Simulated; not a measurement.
LuBi, DFT, LDA, PAW with the program's default frozen-core files, scalar-relativistic, run on 1 thread of Arm Neoverse V2 on a shared host.

The cell is the one relaxed in the Materials Project (mp-568059), not relaxed further here; entries there can be hypothetical. The listed cell was then made from it by scaling, straining or moving an atom.

Command: `dft run input.yaml --threads 1 --pin off --max-ram 2048MiB --backend cpu --events-out ev --progress --plain --runs-dir out`

```yaml
crystal:
  lattice:
    - [0.0, 3.1225104161, 3.1225104161]
    - [3.1225104161, 0.0, 3.1225104161]
    - [3.1225104161, 3.1225104161, 0.0]
  atoms:
    - { symbol: Lu, position: [0.5, 0.5, 0.5] }
    - { symbol: Bi, position: [0.0, 0.0, 0.0] }
kpoints:
  mp_grid: { grid: [9, 9, 9] }
scf:
  occupations: { method: fermi_dirac, width: 0.05 }
hamiltonian:
  xc: lda
  pseudopotentials: { kind: paw }
output:
  forces: true
  stress: true
  eigenvalues: true
  efg: { contact_densities: true }
  write_density: true
  write_potential: true
  elf: true
  volumetric_format: npy
```

Problem. How large is the problem that the program sets up?

Solution. 35 irreducible k-points, 1243 plane waves at Γ, 24 bands.

Problem. Estimate the wall time and the peak memory.

Solution. 6.5 s of wall time for 8 SCF iterations, with a peak of 0.43 GiB. Times on shared machines scatter by tens of per cent.

Problem. And the same cell and mesh by LAPW (all electrons), asked for forces, stress, eigenvalues, on the same hardware?

Solution. 15 s, peak memory 0.38 GiB.
